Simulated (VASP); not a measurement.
# SiRu (Pm-3m) in VASP: further runs

The runs below take SiRu through equation of state, band structure, with PBE.

Program: VASP 6.6.1. These are calculated values, not measurements. Logs are shortened: lines on timing, memory, paths and dates and some standing lists are left out, and cuts for length are marked.

## Step 1: The crystal as given

The structure is cubic, space group Pm-3m (No. 221). Conventional cell: a = 2.916 Å, b = 2.916 Å, c = 2.916 Å, α = 90.00°, β = 90.00°, γ = 90.00°. Around Ru (site symmetry m-3m) lie 8 Si at 2.53 Å. Si (site symmetry m-3m) is surrounded by 8 Ru at 2.53 Å.

The cell comes from a database or a generator and needn't be the stable form of this composition.

## Step 2: Equation of state, PBE, 12.03 Å³/atom

INCAR

```
  PREC = Accurate
  ENCUT = 900
  EDIFF = 1E-8
  ISMEAR = 1
  SIGMA = 0.1
  LREAL = False
  LASPH = True
  NELM = 100
  ALGO = Normal
  ISIF = 2
  LWAVE = False
  LCHARG = False
  GGA = PE
  ADDGRID = False
```

KPOINTS

```
Automatic mesh
0
Gamma
  19 19 19
```

POSCAR

```
SiRu
1.0
    2.8866662573      0.0000000000      0.0000000000
    0.0000000000      2.8866662573      0.0000000000
    0.0000000000      0.0000000000      2.8866662573
Ru Si
1 1
Direct
    0.0000000000      0.0000000000      0.0000000000
    0.5000000000      0.5000000000      0.5000000000
```

Potentials or basis: VASP PAW PBE potentials, release 64 (Ru_pv, Si).

Launch:

```sh
$ cat potpaw_PBE.64/Ru_pv/POTCAR potpaw_PBE.64/Si/POTCAR > POTCAR
$ mpirun -np 1 vasp_std > vasp.out
```

OUTCAR:

```text
PREC = Accurate
   ENCUT = 900
   EDIFF = 1E-8
   ISMEAR = 1
   LREAL = False
   LASPH = True
   NELM = 100
   ISIF = 2
   GGA = PE

 ion  position               nearest neighbor table
   1  0.000  0.000  0.000-   2 2.50   2 2.50   2 2.50   2 2.50   2 2.50   2 2.50   2 2.50   2 2.50

   2  0.500  0.500  0.500-   1 2.50   1 2.50   1 2.50   1 2.50   1 2.50   1 2.50   1 2.50   1 2.50

  LATTYP: Found a simple cubic cell.
 ALAT       =     2.8866662573

  Lattice vectors:

 A1 = (   2.8866662573,   0.0000000000,   0.0000000000)
 A2 = (   0.0000000000,   2.8866662573,   0.0000000000)
 A3 = (   0.0000000000,   0.0000000000,   2.8866662573)

Analysis of symmetry for initial positions (statically):
=====================================================================
 Subroutine PRICEL returns:
 Original cell was already a primitive cell.

 Routine SETGRP: Setting up the symmetry group for a
 simple cubic supercell.

 Subroutine GETGRP returns: Found 48 space group operations
 (whereof 48 operations were pure point group operations)
 out of a pool of 48 trial point group operations.

The static configuration has the point symmetry O_h .

Analysis of symmetry for dynamics (positions and initial velocities):
=====================================================================
 Subroutine PRICEL returns:
 Original cell was already a primitive cell.

 Routine SETGRP: Setting up the symmetry group for a
 simple cubic supercell.

 Subroutine GETGRP returns: Found 48 space group operations
 (whereof 48 operations were pure point group operations)
 out of a pool of 48 trial point group operations.

The dynamic configuration has the point symmetry O_h .

 Subroutine INISYM returns: Found 48 space group operations
 (whereof 48 operations are pure point group operations),
 and found     1 'primitive' translations

----------------------------------------------------------------------------------------

                                     Primitive cell

  volume of cell :      24.0541

  direct lattice vectors                    reciprocal lattice vectors
     2.886666257  0.000000000  0.000000000     0.346420372  0.000000000  0.000000000
     0.000000000  2.886666257  0.000000000     0.000000000  0.346420372  0.000000000
     0.000000000  0.000000000  2.886666257     0.000000000  0.000000000  0.346420372

  length of vectors
     2.886666257  2.886666257  2.886666257     0.346420372  0.346420372  0.346420372

  position of ions in fractional coordinates (direct lattice)
     0.000000000  0.000000000  0.000000000
     0.500000000  0.500000000  0.500000000

  ion indices of the primitive-cell ions
   primitive index   ion index
                 1           1
                 2           2

----------------------------------------------------------------------------------------

 KPOINTS: Automatic mesh

Automatic generation of k-mesh.
 Grid dimensions read from file:
 generate k-points for:   19   19   19

 Generating k-lattice:

  Cartesian coordinates                     Fractional coordinates (reciprocal lattice)
     0.018232651  0.000000000  0.000000000     0.052631579  0.000000000  0.000000000
     0.000000000  0.018232651  0.000000000     0.000000000  0.052631579  0.000000000
     0.000000000  0.000000000  0.018232651     0.000000000  0.000000000  0.052631579

  Length of vectors
     0.018232651  0.018232651  0.018232651

  Shift w.r.t. Gamma in fractional coordinates (k-lattice)
     0.000000000  0.000000000  0.000000000

 Subroutine IBZKPT returns following result:
 ===========================================

 Found    220 irreducible k-points:

 Following reciprocal coordinates:
            Coordinates               Weight
  0.000000  0.000000  0.000000      1.000000
  0.052632  0.000000  0.000000      6.000000
  0.105263  0.000000  0.000000      6.000000
  0.157895  0.000000  0.000000      6.000000
  0.210526  0.000000  0.000000      6.000000
  0.263158  0.000000  0.000000      6.000000
[... 16 lines left out ...]
  0.263158  0.105263  0.000000     24.000000
  0.315789  0.105263  0.000000     24.000000
 [... further k-points ...]
   k-points           NKPTS =    220   k-points in BZ     NKDIM =    220   number of bands    NBANDS=     13
   number of dos      NEDOS =    301   number of ions     NIONS =      2
   total plane-waves  NPLWV =  21952
   dimension x,y,z NGX =    28 NGY =   28 NGZ =   28
   dimension x,y,z NGXF=    56 NGYF=   56 NGZF=   56
   ions per type =               1   1
   NGX,Y,Z   is equivalent  to a cutoff of  16.13, 16.13, 16.13 a.u.
   NGXF,Y,Z  is equivalent  to a cutoff of  32.25, 32.25, 32.25 a.u.
 SYSTEM =  unknown system
   PREC   = accura    normal or accurate (medium, high low for compatibility)
   ISTART =      0    job   : 0-new  1-cont  2-samecut
   ICHARG =      2    charge: 1-file 2-atom 10-const
   ISPIN  =      1    spin polarized calculation?
   LNONCOLLINEAR =      F non collinear calculations
   LSORBIT =      F    spin-orbit coupling
   LASPH  =      T    aspherical Exc in radial PAW
   ENCUT  =  900.0 eV  66.15 Ry    8.13 a.u.   7.06  7.06  7.06*2*pi/ulx,y,z
   NELM   =    100;   NELMIN=  2; NELMDL= -5     # of ELM steps
   EDIFF  = 0.1E-07   stopping-criterion for ELM
   LREAL  =      F    real-space projection
   EDIFFG = 0.1E-06   stopping-criterion for IOM
   NSW    =      0    number of steps for IOM
   IBRION =     -1    ionic relax: 0-MD 1-quasi-New 2-CG
   NFREE  =      0    steps in history (QN), initial steepest desc. (CG)
   ISIF   =      2    stress and relaxation
   ISYM   =      2    0-nonsym 1-usesym 2-fastsym
   POTIM  = 0.5000    time-step for ionic-motion
   TEBEG  =    0.0;   TEEND  =   0.0 temperature during run
   PSTRESS=    0.0 pullay stress
   NELECT =      18.0000    total number of electrons
   NUPDOWN=      -1.0000    fix difference up-down
   EMIN   =  10.00;   EMAX   =-10.00  energy-range for DOS
   EFERMI =   0.00;   METHOD = LEGACY
   ISMEAR =     1;   SIGMA  =   0.10  broadening in eV -4-tet -1-fermi 0-gaus
   EFERMI_NEDOS =   21; number of points for ismear=-14 and -15
   IALGO  =     38    algorithm
   IMIX   =      4    mixing-type and parameters
     AMIX     =   0.40;   BMIX     =  1.00
     AMIX_MAG =   1.60;   BMIX_MAG =  1.00
  volume/ion in A,a.u.               =      12.03        81.16
  Fermi-wavevector in a.u.,A,eV,Ry     =   1.486286  2.808674 30.055902  2.209046
  Thomas-Fermi vector in A             =   2.599591
   LORBIT       =      0    0 simple, 1 ext, 2 COOP (PROOUT), +10 PAW based schemes
   GGA     = PE    functional components
   LHFCALC =     F    Hartree Fock is set to
   AEXX    =    0.0000 exact exchange contribution
   IVDW    =     0    specifies the selected vdW correction
   LEPSILON=     F    determine dielectric tensor
   LRPA    =     F    only Hartree local field effects (RPA)
 non-spin polarized calculation
 Methfessel and Paxton  Order N= 1 SIGMA  =   0.10
  energy-cutoff  :      900.00
  volume of cell :       24.05
 maximum number of plane-waves:      1489
   NGX = 15   NGY = 15   NGZ = 15

 number of electron      18.0000003 magnetization

 Free energy of the ion-electron system (eV)
  ---------------------------------------------------
  ext. energy  EPLUGINS =         0.00000000
  ---------------------------------------------------
  free energy    TOTEN  =       -15.85469632 eV

  energy without entropy =      -15.85481414  energy(sigma->0) =      -15.85473559

 E-fermi :  14.0800     XC(G=0): -13.4103

 val. band max:       14.0786098625   @ k =   0.4737   0.4211   0.2632
 cond. band min:      14.1061396677   @ k =   0.4737   0.4737   0.2632
 fundamental gap:      0.0275298052
 Fermi energy:        14.0800419679

 k-point     1 :       0.0000    0.0000    0.0000
  band No.  band energies     occupation
      1     -28.9309      2.00000
      2     -28.9309      2.00000
      3     -28.9309      2.00000
      4       0.5077      2.00000
      5       8.6067      2.00000
      6       8.6067      2.00000
      7      13.0429      2.00000
      8      13.0429      2.00000
      9      13.0429      2.00000
     10      16.6893      0.00000
     11      16.6893      0.00000
     12      16.6893      0.00000
     13      23.5118      0.00000

 k-point     2 :       0.0526    0.0000    0.0000
  band No.  band energies     occupation
      1     -28.9396      2.00000
      2     -28.9301      2.00000
      3     -28.9301      2.00000
      4       0.5638      2.00000
      5       8.6150      2.00000
      6       8.6302      2.00000
      7      12.9162      2.00000
      8      12.9162      2.00000
      9      13.0521      2.00000
     10      16.4795      0.00000
     11      16.8551      0.00000
     12      16.8551      0.00000
     13      23.3619      0.00000

 k-point     3 :       0.1053    0.0000    0.0000
  band No.  band energies     occupation
      1     -28.9648      2.00000
      2     -28.9279      2.00000
      3     -28.9279      2.00000
      4       0.7309      2.00000
      5       8.6244      2.00000
      6       8.6993      2.00000
      7      12.5960      2.00000
      8      12.5960      2.00000
      9      13.0789      2.00000
     10      15.9665     -0.00000
     11      17.2934      0.00000
     12      17.2934      0.00000
     13      22.9497      0.00000

 k-point     4 :       0.1579    0.0000    0.0000
  band No.  band energies     occupation
      1     -29.0035      2.00000
      2     -28.9245      2.00000
      3     -28.9245      2.00000
      4       1.0049      2.00000
      5       8.5888      2.00000
      6       8.8094      2.00000
      7      12.1880      2.00000
      8      12.1880      2.00000
      9      13.1206      2.00000
     10      15.3762     -0.00000
     11      17.9015      0.00000
     12      17.9015      0.00000
     13      22.3621      0.00000

 k-point     5 :       0.2105    0.0000    0.0000
  band No.  band energies     occupation
      1     -29.0515      2.00000
      2     -28.9202      2.00000
      3     -28.9202      2.00000
      4       1.3796      2.00000
      5       8.4383      2.00000
      6       8.9527      2.00000
      7      11.7676      2.00000
      8      11.7676      2.00000
      9      13.1733      2.00000
     10      14.9007     -0.00000
     11      18.6089      0.00000
     12      18.6089      0.00000
     13      21.6918      0.00000
[... 257 lines left out ...]
 k-point    22 :       0.2105    0.1053    0.0000
  band No.  band energies     occupation
      1     -29.0479      2.00000
      2     -28.9533      2.00000
      3     -28.9172      2.00000
      4       1.5801      2.00000
      5       8.5466      2.00000
      6       8.9800      2.00000
      7      11.3554      2.00000
      8      11.7972      2.00000
      9      12.8617      2.00000
     10      15.2896     -0.00000
     11      17.7595      0.00000
     12      19.0522      0.00000
     13      22.0858      0.00000

 k-point    23 :       0.2632    0.1053    0.0000
  band No.  band energies     occupation
      1     -29.0994      2.00000
      2     -28.9484      2.00000
      3     -28.9125      2.00000
      4       2.0328      2.00000
      5       8.2092      2.00000
      6       9.1477      2.00000
      7      11.0636      2.00000
      8      11.4306      2.00000
      9      12.9238      2.00000
     10      14.9442     -0.00000
     11      18.3922      0.00000
     12      19.7667      0.00000
     13      21.5382      0.00000

 k-point    24 :       0.3158    0.1053    0.0000
  band No.  band energies     occupation
      1     -29.1492      2.00000
      2     -28.9436      2.00000
      3     -28.9080      2.00000
      4       2.5625      2.00000
      5       7.6862      2.00000
      6       9.3268      2.00000
      7      10.8333      2.00000
      8      11.1110      2.00000
      9      12.9900      2.00000
     10      14.8335     -0.00000
     11      18.9940      0.00000
     12      20.5140      0.00000
     13      21.0912      0.00000

 [... further k-points ...]
[... 5 lines left out ...]
  --------------------------------------------------------------------------------------
  -------------------------------------------------------------------------------------
  Total        2.2039188      2.2039188      2.2039188      0.0000000     -0.0000000      0.0000000
  in kB      146.7967527    146.7967527    146.7967527      0.0000000     -0.0000000      0.0000000
  external PRESSURE =     146.7967527 kB  Pullay stress =       0.0000000 kB

 VOLUME and BASIS-vectors are now :
 -----------------------------------------------------------------------------
  energy-cutoff  :      900.00
  volume of cell :       24.05
      direct lattice vectors                 reciprocal lattice vectors
     2.886666257  0.000000000  0.000000000     0.346420372  0.000000000  0.000000000
     0.000000000  2.886666257  0.000000000     0.000000000  0.346420372  0.000000000
     0.000000000  0.000000000  2.886666257     0.000000000  0.000000000  0.346420372

 POSITION                                       TOTAL-FORCE (eV/Angst)
 -----------------------------------------------------------------------------------
      0.00000      0.00000      0.00000         0.000000      0.000000      0.000000
      1.44333      1.44333      1.44333         0.000000      0.000000      0.000000
 -----------------------------------------------------------------------------------
    total drift:                               -0.000000     -0.000000     -0.000000

  FREE ENERGIE OF THE ION-ELECTRON SYSTEM (eV)
  ---------------------------------------------------
  free  energy   TOTEN  =       -15.8546963215 eV

  energy  without entropy=      -15.8548141376  energy(sigma->0) =      -15.85473559
```

It took 47 s on 1 thread of Intel Xeon 6975P-C (Granite Rapids), shared host; peak memory 0.29 GiB.

What came out:

```
Free energy            : -15.8547 eV
Pressure               : 14.7 GPa
Band gap on the k mesh : none (metal or under the smearing width)
```

## Step 3: Equation of state, PBE, 12.77 Å³/atom

INCAR is that of step 2.

KPOINTS is that of step 2.

POSCAR

```
SiRu
1.0
    2.9449984634      0.0000000000      0.0000000000
    0.0000000000      2.9449984634      0.0000000000
    0.0000000000      0.0000000000      2.9449984634
Ru Si
1 1
Direct
    0.0000000000      0.0000000000      0.0000000000
    0.5000000000      0.5000000000      0.5000000000
```

Potentials or basis: VASP PAW PBE potentials, release 64 (Ru_pv, Si).

Launch:

```sh
$ cat potpaw_PBE.64/Ru_pv/POTCAR potpaw_PBE.64/Si/POTCAR > POTCAR
$ mpirun -np 1 vasp_std > vasp.out
```

Wall time 58 s (1 thread of Intel Xeon 6975P-C (Granite Rapids), shared host); peak memory 0.31 GiB.

It converged, with:

```
Free energy            : -15.9079 eV
Pressure               : -2.2 GPa
Band gap on the k mesh : none (metal or under the smearing width)
```

## Step 4: Equation of state, PBE, 12.03 Å³/atom

INCAR: that of step 3 with these lines changed.

```diff
@@ -1,4 +1,4 @@
   PREC = Accurate
-  ENCUT = 900
-  EDIFF = 1E-8
+  ENCUT = 500
+  EDIFF = 1E-7
   ISMEAR = 1
```

KPOINTS

```
Automatic mesh
0
Gamma
  14 14 14
```

POSCAR

```
SiRu
1.0
    2.8866662573      0.0000000000      0.0000000000
    0.0000000000      2.8866662573      0.0000000000
    0.0000000000      0.0000000000      2.8866662573
Ru Si
1 1
Direct
    0.0000000000      0.0000000000      0.0000000000
    0.5000000000      0.5000000000      0.5000000000
```

Launch:

```sh
$ cat potpaw_PBE.64/Ru_pv/POTCAR potpaw_PBE.64/Si/POTCAR > POTCAR
$ mpirun -np 1 vasp_std > vasp.out
```

Run time: 10 s. Hardware: 1 thread of Intel Xeon 6975P-C (Granite Rapids), shared host; peak memory 0.16 GiB.

These settings aren't checked as converged: the numbers below hold their error.

Results:

```
Free energy            : -15.8536 eV
Pressure               : 14.5 GPa
Band gap on the k mesh : none (metal or under the smearing width)
```

## Step 5: Equation of state, PBE, 12.77 Å³/atom

INCAR is that of step 4.

KPOINTS is that of step 4.

POSCAR

```
SiRu
1.0
    2.9449984634      0.0000000000      0.0000000000
    0.0000000000      2.9449984634      0.0000000000
    0.0000000000      0.0000000000      2.9449984634
Ru Si
1 1
Direct
    0.0000000000      0.0000000000      0.0000000000
    0.5000000000      0.5000000000      0.5000000000
```

Launch:

```sh
$ cat potpaw_PBE.64/Ru_pv/POTCAR potpaw_PBE.64/Si/POTCAR > POTCAR
$ mpirun -np 1 vasp_std > vasp.out
```

Run time: 15 s. Hardware: 1 thread of Intel Xeon 6975P-C (Granite Rapids), shared host; peak memory 0.17 GiB.

The run converged, but some of its settings lie outside the range that counts as converged, so its numbers aren't taken as properties of the crystal.

What came out:

```yaml
Free_energy: -15.9064 eV
Pressure: -2.4 GPa
Band_gap_on_the_k_mesh: none (metal or under the smearing width)
```

## Step 6: Equation of state, PBE, 12.03 Å³/atom

INCAR is that of step 5.

KPOINTS

```
Automatic mesh
0
Gamma
  16 16 16
```

POSCAR

```
SiRu
1.0
    2.8866662573      0.0000000000      0.0000000000
    0.0000000000      2.8866662573      0.0000000000
    0.0000000000      0.0000000000      2.8866662573
Ru Si
1 1
Direct
    0.0000000000      0.0000000000      0.0000000000
    0.5000000000      0.5000000000      0.5000000000
```

Potentials or basis: VASP PAW PBE potentials, release 64 (Ru_pv, Si).

Launch:

```sh
$ cat potpaw_PBE.64/Ru_pv/POTCAR potpaw_PBE.64/Si/POTCAR > POTCAR
$ mpirun -np 1 vasp_std > vasp.out
```

Run time: 14 s. Hardware: 1 thread of Intel Xeon 6975P-C (Granite Rapids), shared host; peak memory 0.18 GiB.

These settings aren't checked as converged: the numbers below hold their error.

Results:

- Free energy: -15.8514 eV
- Pressure: 14.6 GPa
- Band gap on the k mesh: none (metal or under the smearing width)

## Step 7: Equation of state, PBE, 12.77 Å³/atom

INCAR is that of step 6.

KPOINTS is that of step 6.

POSCAR

```
SiRu
1.0
    2.9449984634      0.0000000000      0.0000000000
    0.0000000000      2.9449984634      0.0000000000
    0.0000000000      0.0000000000      2.9449984634
Ru Si
1 1
Direct
    0.0000000000      0.0000000000      0.0000000000
    0.5000000000      0.5000000000      0.5000000000
```

Launch:

```sh
$ cat potpaw_PBE.64/Ru_pv/POTCAR potpaw_PBE.64/Si/POTCAR > POTCAR
$ mpirun -np 1 vasp_std > vasp.out
```

Run time: 16 s. Hardware: 1 thread of Intel Xeon 6975P-C (Granite Rapids), shared host; peak memory 0.18 GiB.

The run converged, but some of its settings lie outside the range that counts as converged, so its numbers aren't taken as properties of the crystal.

What came out:

* Free energy: -15.9059 eV
* Pressure: -2.1 GPa
* Band gap on the k mesh: none (metal or under the smearing width)

## Step 8: Equation of state, PBE, 12.03 Å³/atom

INCAR: that of step 7 with these lines changed.

```diff
@@ -1,3 +1,3 @@
   PREC = Accurate
-  ENCUT = 500
+  ENCUT = 600
   EDIFF = 1E-7
```

KPOINTS is that of step 7.

POSCAR

```
SiRu
1.0
    2.8866662573      0.0000000000      0.0000000000
    0.0000000000      2.8866662573      0.0000000000
    0.0000000000      0.0000000000      2.8866662573
Ru Si
1 1
Direct
    0.0000000000      0.0000000000      0.0000000000
    0.5000000000      0.5000000000      0.5000000000
```

Launch:

```sh
$ cat potpaw_PBE.64/Ru_pv/POTCAR potpaw_PBE.64/Si/POTCAR > POTCAR
$ mpirun -np 1 vasp_std > vasp.out
```

Wall time 22 s (1 thread of Intel Xeon 6975P-C (Granite Rapids), shared host); peak memory 0.19 GiB.

These settings aren't checked as converged: the numbers below hold their error.

What came out:

```
Free energy            : -15.8517 eV
Pressure               : 14.6 GPa
Band gap on the k mesh : none (metal or under the smearing width)
```

## Step 9: Equation of state, PBE, 12.77 Å³/atom

INCAR is that of step 8.

KPOINTS is that of step 8.

POSCAR

```
SiRu
1.0
    2.9449984634      0.0000000000      0.0000000000
    0.0000000000      2.9449984634      0.0000000000
    0.0000000000      0.0000000000      2.9449984634
Ru Si
1 1
Direct
    0.0000000000      0.0000000000      0.0000000000
    0.5000000000      0.5000000000      0.5000000000
```

Potentials or basis: VASP PAW PBE potentials, release 64 (Ru_pv, Si).

Launch:

```sh
$ cat potpaw_PBE.64/Ru_pv/POTCAR potpaw_PBE.64/Si/POTCAR > POTCAR
$ mpirun -np 1 vasp_std > vasp.out
```

Wall time 18 s (1 thread of Intel Xeon 6975P-C (Granite Rapids), shared host); peak memory 0.19 GiB.

The run converged, but some of its settings lie outside the range that counts as converged, so its numbers aren't taken as properties of the crystal.

What came out:

```
Free energy            : -15.9061 eV
Pressure               : -2.1 GPa
Band gap on the k mesh : none (metal or under the smearing width)
```

(Continued in part 2 of 5.)
